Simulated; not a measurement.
**TlBr: single point with PBE**

Crystal: TlBr.

```xyz
2
Lattice="3.9800 0.0000 0.0000 0.0000 3.9800 0.0000 0.0000 0.0000 3.9800" Properties=species:S:1:pos:R:3 pbc="T T T"
Tl    0.0000    0.0000    0.0000
Br    1.9900    1.9900    1.9900
```

```
Program             : unnamed code
Task                : single point
Functional          : PBE
Potentials or basis : all-electron LAPW, scalar-relativistic
Cutoff              : 136 eV (chosen from the basis error)
Basis error allowed : 0.001 eV/atom
k mesh              : 7 × 7 × 7
Occupations         : gaussian, width 0.013 eV
Spin                : no spin polarisation
```

```yaml
Pressure: 1.2 GPa
Band_gap_on_the_k_mesh: 2.29 eV, direct
```

Levels at points of the mesh, in eV from the valence-band top:
```csv
k point,band 28,band 29,band 30,band 31,band 32,band 33
"(0.00, 0.00, 0.00)",-1.15,-1.15,-1.15,7.17,7.17,7.39
```

It took 4.9 s on 1 thread of Intel(R) Xeon(R) Platinum 8375C CPU @ 2.90GHz (Ice Lake), with other jobs on the host, peak memory 0.29 GiB.

Caveat: spin-orbit coupling is left out, which as a rule narrows the gap of such compounds by several tenths of an eV; an odd mesh through Γ misses points on the zone boundary, where band edges often lie. PBE gaps usually lie below the measured ones, often by a third to a half.
